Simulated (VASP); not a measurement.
# BeSe (F-43m) in VASP: a series of runs

Aim: see how the results for BeSe move with the level of theory and the settings. Levels: PBE, BLYP. Tasks: single point, relaxation of cell and atoms.

All numbers are computed with VASP 6.6.1; they aren't measurements. Logs are shortened: lines on timing, memory, paths and dates and some standing lists are left out, and cuts for length are marked.

## Step 1: Starting point

It takes space group F-43m (No. 216, cubic). The conventional cell has a = 5.070 Å, b = 5.070 Å, c = 5.070 Å, α = 90.00°, β = 90.00°, γ = 90.00°. Se (site symmetry -43m) has 4 Be at 2.20 Å as nearest neighbours. Be (site symmetry -43m) is surrounded by 4 Se at 2.20 Å.

## Step 2: Single point, PBE

INCAR reads:

```
  ALGO = Normal
  EDIFF = 1E-6
  ENCUT = 450
  GGA = PE
  ISIF = 2
  ISMEAR = 0
  LASPH = T
  LCHARG = F
  LREAL = F
  LWAVE = F
  NELM = 60
  PREC = Accurate
  SIGMA = 0.02
```

KPOINTS reads:

```
k-points
0
Gamma
  5 5 5
```

POSCAR reads:

```
BeSe
1.0
    0.0000000000      2.5350000000      2.5350000000
    2.5350000000      0.0000000000      2.5350000000
    2.5350000000      2.5350000000      0.0000000000
Se Be
1 1
Direct
    0.7500000000      0.7500000000      0.7500000000
    0.0000000000      0.0000000000      0.0000000000
```

Potentials or basis: VASP PAW PBE potentials, release 64 (Se_GW, Be_GW).

Run with:

```
> cat potpaw_PBE.64/Se_GW/POTCAR potpaw_PBE.64/Be_GW/POTCAR > POTCAR
> mpirun -np 1 vasp_std > vasp.out
```

OUTCAR:

```text
EDIFF = 1E-6
   ENCUT = 450
   GGA = PE
   ISIF = 2
   ISMEAR = 0
   LASPH = T
   LREAL = F
   NELM = 60
   PREC = Accurate

 ion  position               nearest neighbor table
   1  0.750  0.750  0.750-   2 2.20   2 2.20   2 2.20   2 2.20
   2  0.000  0.000  0.000-   1 2.20   1 2.20   1 2.20   1 2.20

  LATTYP: Found a face centered cubic cell.
 ALAT       =     5.0700000000

  Lattice vectors:

 A1 = (   0.0000000000,   2.5350000000,   2.5350000000)
 A2 = (   2.5350000000,   0.0000000000,   2.5350000000)
 A3 = (   2.5350000000,   2.5350000000,   0.0000000000)

Analysis of symmetry for initial positions (statically):
=====================================================================
 Subroutine PRICEL returns:
 Original cell was already a primitive cell.

 Routine SETGRP: Setting up the symmetry group for a
 face centered cubic supercell.

 Subroutine GETGRP returns: Found 24 space group operations
 (whereof 24 operations were pure point group operations)
 out of a pool of 48 trial point group operations.

The static configuration has the point symmetry T_d .

Analysis of symmetry for dynamics (positions and initial velocities):
=====================================================================
 Subroutine PRICEL returns:
 Original cell was already a primitive cell.

 Routine SETGRP: Setting up the symmetry group for a
 face centered cubic supercell.

 Subroutine GETGRP returns: Found 24 space group operations
 (whereof 24 operations were pure point group operations)
 out of a pool of 48 trial point group operations.

The dynamic configuration has the point symmetry T_d .

 Subroutine INISYM returns: Found 24 space group operations
 (whereof 24 operations are pure point group operations),
 and found     1 'primitive' translations

----------------------------------------------------------------------------------------

                                     Primitive cell

  volume of cell :      32.5810

  direct lattice vectors                    reciprocal lattice vectors
     0.000000000  2.535000000  2.535000000    -0.197238659  0.197238659  0.197238659
     2.535000000  0.000000000  2.535000000     0.197238659 -0.197238659  0.197238659
     2.535000000  2.535000000  0.000000000     0.197238659  0.197238659 -0.197238659

  length of vectors
     3.585031381  3.585031381  3.585031381     0.341627378  0.341627378  0.341627378

  position of ions in fractional coordinates (direct lattice)
     0.750000000  0.750000000  0.750000000
     0.000000000  0.000000000  0.000000000

  ion indices of the primitive-cell ions
   primitive index   ion index
                 1           1
                 2           2

----------------------------------------------------------------------------------------

 KPOINTS: k-points

Automatic generation of k-mesh.
 Grid dimensions read from file:
 generate k-points for:    5    5    5

 Generating k-lattice:

  Cartesian coordinates                     Fractional coordinates (reciprocal lattice)
    -0.039447732  0.039447732  0.039447732     0.200000000  0.000000000  0.000000000
     0.039447732 -0.039447732  0.039447732     0.000000000  0.200000000  0.000000000
     0.039447732  0.039447732 -0.039447732     0.000000000  0.000000000  0.200000000

  Length of vectors
     0.068325476  0.068325476  0.068325476

  Shift w.r.t. Gamma in fractional coordinates (k-lattice)
     0.000000000  0.000000000  0.000000000

 Subroutine IBZKPT returns following result:
 ===========================================

 Found     10 irreducible k-points:

 Following reciprocal coordinates:
            Coordinates               Weight
  0.000000  0.000000  0.000000      1.000000
  0.200000  0.000000  0.000000      8.000000
  0.400000  0.000000  0.000000      8.000000
  0.200000  0.200000  0.000000      6.000000
  0.400000  0.200000  0.000000     24.000000
 -0.400000  0.200000  0.000000     24.000000
 -0.200000  0.200000  0.000000     12.000000
  0.400000  0.400000  0.000000      6.000000
 -0.400000  0.400000  0.000000     12.000000
 -0.400000  0.400000  0.200000     24.000000
   k-points           NKPTS =     10   k-points in BZ     NKDIM =     10   number of bands    NBANDS=      8
   number of dos      NEDOS =    301   number of ions     NIONS =      2
   total plane-waves  NPLWV =  21952
   dimension x,y,z NGX =    28 NGY =   28 NGZ =   28
   dimension x,y,z NGXF=    56 NGYF=   56 NGZF=   56
   ions per type =               1   1
   NGX,Y,Z   is equivalent  to a cutoff of  12.98, 12.98, 12.98 a.u.
   NGXF,Y,Z  is equivalent  to a cutoff of  25.97, 25.97, 25.97 a.u.
 SYSTEM =  unknown system
   PREC   = accura    normal or accurate (medium, high low for compatibility)
   ISTART =      0    job   : 0-new  1-cont  2-samecut
   ICHARG =      2    charge: 1-file 2-atom 10-const
   ISPIN  =      1    spin polarized calculation?
   LNONCOLLINEAR =      F non collinear calculations
   LSORBIT =      F    spin-orbit coupling
   LASPH  =      T    aspherical Exc in radial PAW
   ENCUT  =  450.0 eV  33.07 Ry    5.75 a.u.   6.20  6.20  6.20*2*pi/ulx,y,z
   NELM   =     60;   NELMIN=  2; NELMDL= -5     # of ELM steps
   EDIFF  = 0.1E-05   stopping-criterion for ELM
   LREAL  =      F    real-space projection
   EDIFFG = 0.1E-04   stopping-criterion for IOM
   NSW    =      0    number of steps for IOM
   IBRION =     -1    ionic relax: 0-MD 1-quasi-New 2-CG
   NFREE  =      0    steps in history (QN), initial steepest desc. (CG)
   ISIF   =      2    stress and relaxation
   ISYM   =      2    0-nonsym 1-usesym 2-fastsym
   POTIM  = 0.5000    time-step for ionic-motion
   TEBEG  =    0.0;   TEEND  =   0.0 temperature during run
   PSTRESS=    0.0 pullay stress
   NELECT =       8.0000    total number of electrons
   NUPDOWN=      -1.0000    fix difference up-down
   EMIN   =  10.00;   EMAX   =-10.00  energy-range for DOS
   EFERMI =   0.00;   METHOD = LEGACY
   ISMEAR =     0;   SIGMA  =   0.02  broadening in eV -4-tet -1-fermi 0-gaus
   EFERMI_NEDOS =   21; number of points for ismear=-14 and -15
   IALGO  =     38    algorithm
   IMIX   =      4    mixing-type and parameters
     AMIX     =   0.40;   BMIX     =  1.00
     AMIX_MAG =   1.60;   BMIX_MAG =  1.00
  volume/ion in A,a.u.               =      16.29       109.93
  Fermi-wavevector in a.u.,A,eV,Ry     =   1.025141  1.937235 14.298549  1.050914
  Thomas-Fermi vector in A             =   2.158965
   LORBIT       =      0    0 simple, 1 ext, 2 COOP (PROOUT), +10 PAW based schemes
   GGA     = PE    functional components
   LHFCALC =     F    Hartree Fock is set to
   AEXX    =    0.0000 exact exchange contribution
   IVDW    =     0    specifies the selected vdW correction
   LEPSILON=     F    determine dielectric tensor
   LRPA    =     F    only Hartree local field effects (RPA)
 non-spin polarized calculation
 Gauss-broadening in eV      SIGMA  =   0.02
  energy-cutoff  :      450.00
  volume of cell :       32.58
 maximum number of plane-waves:       725
 NGX is ok and might be reduce to    28
   NGX = 13   NGY = 13   NGZ = 13

 number of electron       8.0000001 magnetization

 Free energy of the ion-electron system (eV)
  ---------------------------------------------------
  ext. energy  EPLUGINS =         0.00000000
  ---------------------------------------------------
  free energy    TOTEN  =        -8.75280484 eV

  energy without entropy =       -8.75280484  energy(sigma->0) =       -8.75280484

 E-fermi :   3.5547     XC(G=0):  -9.6048

 val. band max:        3.4364254478   @ k =   0.0000   0.0000   0.0000
 cond. band min:       6.2108860501   @ k =   0.4000   0.4000   0.0000
 fundamental gap:      2.7744606023
 Fermi energy:         3.5547132525

 k-point     1 :       0.0000    0.0000    0.0000
  band No.  band energies     occupation
      1     -10.6577      2.00000
      2       3.4364      2.00000
      3       3.4364      2.00000
      4       3.4364      2.00000
      5       8.1054      0.00000
      6       8.4302      0.00000
      7       8.4302      0.00000
      8       8.4302      0.00000

 k-point     2 :       0.2000    0.0000    0.0000
  band No.  band energies     occupation
      1     -10.2516      2.00000
      2       0.7373      2.00000
      3       2.9454      2.00000
      4       2.9454      2.00000
      5       8.0859      0.00000
      6       9.1803      0.00000
      7       9.1803      0.00000
      8      11.1908      0.00000

 k-point     3 :       0.4000    0.0000    0.0000
  band No.  band energies     occupation
      1      -9.3892      2.00000
      2      -2.1107      2.00000
      3       2.3725      2.00000
      4       2.3725      2.00000
      5       7.9341      0.00000
      6       9.4483      0.00000
      7       9.4483      0.00000
      8      13.4656      0.00000

 k-point     4 :       0.2000    0.2000    0.0000
  band No.  band energies     occupation
      1     -10.1159      2.00000
      2       1.1569      2.00000
      3       2.1059      2.00000
      4       2.1059      2.00000
      5       7.4830      0.00000
      6       9.7841      0.00000
      7      10.6750      0.00000
      8      10.6750      0.00000

 k-point     5 :       0.4000    0.2000    0.0000
  band No.  band energies     occupation
      1      -9.3786      2.00000
      2      -1.1757      2.00000
      3       1.2302      2.00000
      4       1.5465      2.00000
      5       7.6992      0.00000
      6      10.2614      0.00000
      7      10.9028      0.00000
      8      11.4942      0.00000

 k-point     6 :      -0.4000    0.2000    0.0000
  band No.  band energies     occupation
      1      -9.0009      2.00000
      2      -2.0696      2.00000
      3       0.4370      2.00000
      4       1.8143      2.00000
      5       8.1289      0.00000
      6      10.6132      0.00000
      7      10.8657      0.00000
      8      13.5830      0.00000

 k-point     7 :      -0.2000    0.2000    0.0000
  band No.  band energies     occupation
      1      -9.6701      2.00000
      2      -0.5810      2.00000
      3       0.8967      2.00000
      4       2.6694      2.00000
      5       8.8690      0.00000
      6       9.8061      0.00000
      7      10.2808      0.00000
      8      11.4779      0.00000

 k-point     8 :       0.4000    0.4000    0.0000
  band No.  band energies     occupation
      1      -8.9574      2.00000
      2      -1.4335      2.00000
      3       0.7949      2.00000
      4       0.7949      2.00000
      5       6.2109      0.00000
      6       7.8535      0.00000
      7      14.4323      0.00000
      8      14.4323      0.00000

 k-point     9 :      -0.4000    0.4000    0.0000
  band No.  band energies     occupation
      1      -8.6925      2.00000
      2      -1.5765      2.00000
      3      -0.5178      2.00000
      4       0.9165      2.00000
      5       6.8753      0.00000
      6       9.3711      0.00000
      7      13.9547      0.00000
      8      14.2725      0.00000

 k-point    10 :      -0.4000    0.4000    0.2000
  band No.  band energies     occupation
      1      -8.8234      2.00000
      2      -1.4051      2.00000
      3      -0.3107      2.00000
      4       0.6607      2.00000
      5       8.9647      0.00000
      6       9.9571      0.00000
      7      10.7150      0.00000
      8      13.8089      0.00000

------------------------ aborting loop because EDIFF is reached ----------------------------------------

  FORCE on cell =-STRESS in cart. coord.  units (eV):
  Direction    XX          YY          ZZ          XY          YZ          ZX
  --------------------------------------------------------------------------------------
  -------------------------------------------------------------------------------------
  Total        1.1671452      1.1671452      1.1671452     -0.0000000      0.0000000     -0.0000000
  in kB       57.3946704     57.3946704     57.3946704     -0.0000000      0.0000000     -0.0000000
  external PRESSURE =      57.3946704 kB  Pullay stress =       0.0000000 kB

 VOLUME and BASIS-vectors are now :
 -----------------------------------------------------------------------------
  energy-cutoff  :      450.00
  volume of cell :       32.58
      direct lattice vectors                 reciprocal lattice vectors
     0.000000000  2.535000000  2.535000000    -0.197238659  0.197238659  0.197238659
     2.535000000  0.000000000  2.535000000     0.197238659 -0.197238659  0.197238659
     2.535000000  2.535000000  0.000000000     0.197238659  0.197238659 -0.197238659

 POSITION                                       TOTAL-FORCE (eV/Angst)
 -----------------------------------------------------------------------------------
      3.80250      3.80250      3.80250        -0.000000     -0.000000     -0.000000
      0.00000      0.00000      0.00000         0.000000      0.000000      0.000000
 -----------------------------------------------------------------------------------
    total drift:                               -0.000000     -0.000000     -0.000000

  FREE ENERGIE OF THE ION-ELECTRON SYSTEM (eV)
  ---------------------------------------------------
  free  energy   TOTEN  =        -8.7528048364 eV

  energy  without entropy=       -8.7528048364  energy(sigma->0) =       -8.75280484
```

It used 4.4 s of CPU time on 1 thread of Intel(R) Xeon(R) Platinum 8488C (Sapphire Rapids) (shared host), which was overloaded at the time.

Results:

```
Free energy            : -8.7528 eV
Pressure               : 5.7 GPa
Band gap on the k mesh : 2.77 eV, indirect (least direct gap 4.67 eV)
```

Caveat: the k mesh is coarse (spacing up to 0.43 Å⁻¹), so the values aren't converged; an odd mesh through Γ misses points on the zone boundary, where band edges often lie.

(Continued in part 2 of 2.)
